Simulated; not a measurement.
Te2W: relaxation of cell and atoms with RPBE+D4

Crystal: Te2W.

```
W Te
1.0
     3.49600    0.00000    0.00000
     0.00000    6.28200    0.00000
     0.00000    0.00000   14.07000
W Te
4 8
Direct
  0.00000 0.90050 0.50000
  0.50000 0.09950 0.00000
  0.50000 0.54140 0.51490
  0.00000 0.45860 0.01490
  0.50000 0.80020 0.36000
  0.00000 0.19980 0.86000
  0.00000 0.85170 0.11070
  0.50000 0.14830 0.61070
  0.50000 0.35590 0.15510
  0.00000 0.64410 0.65510
  0.00000 0.29410 0.40350
  0.50000 0.70590 0.90350
```

```json
{"Program": "unnamed code", "Task": "relaxation of cell and atoms", "Functional": "RPBE", "Dispersion": "D4", "Potentials or basis": "built-in PAW", "Cutoff": "420 eV (not typed: the program's choice for these potentials)", "k mesh": "8 × 5 × 2", "Occupations": "fermi-dirac, width 0.05 eV", "Spin": "no spin polarisation"}
```

```json
{"Relaxed volume": "23.94 Å³/atom", "Relaxed cell": "a = 3.478 Å, b = 6.242 Å, c = 13.233 Å, α = 90.00°, β = 90.00°, γ = 90.00°", "Space group after relaxing (to 0.05 Å)": "Pmn2_1 (No. 31)", "Energy gained by relaxing": "19.4 meV/atom", "Ionic steps": "6", "Pressure after relaxing": "0.0 GPa", "Largest force after relaxing": "0.009 eV/Å", "Band gap on the k mesh": "none (metal or under the smearing width)"}
```

Forces on the atoms (eV/Å):
```
W    0.000  0.002 -0.001
W    0.000 -0.002 -0.001
W    0.000 -0.007  0.005
W    0.000  0.007  0.005
Te   0.000 -0.003 -0.006
Te   0.000  0.003 -0.006
Te   0.000  0.004 -0.003
Te   0.000 -0.004 -0.003
Te   0.000 -0.001  0.000
Te   0.000  0.001  0.000
Te   0.000  0.007  0.004
Te   0.000 -0.007  0.004
```

The path:
```csv
step,energy change (eV),largest force (eV/Å),volume (Å³)
1,0.0000,0.3078,309.00
2,-0.1762,0.0621,296.01
3,-0.2268,0.0969,290.70
4,-0.2344,0.0337,288.60
5,-0.2372,0.0089,287.30
6,-0.2327,0.0090,287.30
```

Final structure:
```
W Te
1.0
     3.47825    0.00000    0.00000
     0.00000    6.24176    0.00000
     0.00000    0.00000   13.23330
W Te
4 8
Direct
  0.00000 0.89213 0.49951
  0.50000 0.10787 0.99951
  0.50000 0.53607 0.51534
  0.00000 0.46393 0.01534
  0.50000 0.79560 0.34917
  0.00000 0.20440 0.84917
  0.00000 0.85897 0.11564
  0.50000 0.14103 0.61564
  0.50000 0.36223 0.16578
  0.00000 0.63777 0.66578
  0.00000 0.28680 0.39876
  0.50000 0.71320 0.89876
```

Levels at points of the mesh, in eV from the Fermi level:
| k point | band 88 | band 89 | band 90 | band 91 | band 92 | band 93 | band 94 | band 95 | band 96 | band 97 |
| --- | --- | --- | --- | --- | --- | --- | --- | --- | --- | --- |
| (0.00, 0.00, 0.00) | -0.50 | -0.42 | -0.31 | -0.13 | 0.20 | 0.72 | 0.77 | 0.81 | 1.14 | 1.14 |
| (0.00, 0.00, -0.50) | -0.89 | -0.26 | -0.26 | 0.04 | 0.04 | 0.77 | 0.77 | 0.98 | 0.98 | 1.49 |
| (-0.50, 0.00, 0.00) | -1.94 | -1.85 | -1.85 | -1.69 | -1.69 | 1.15 | 1.15 | 1.46 | 1.46 | 1.52 |
| (-0.50, 0.00, -0.50) | -1.97 | -1.83 | -1.83 | -1.66 | -1.66 | 0.99 | 0.99 | 1.42 | 1.42 | 1.57 |

Run time: 5 min on 4 threads of Intel(R) Xeon(R) Processor @ 2.70GHz (shared host), peak memory 1.5 GiB.

Caveat: the plane-wave basis is chosen anew once the cell has moved, so the energies of steps on either side of that aren't comparable; the PAW data sets come from PBE, with cores solved anew for the run's functional, which leaves a small shift of forces and pressure. The run has no spin-orbit coupling, so splittings on Te, W are missing.
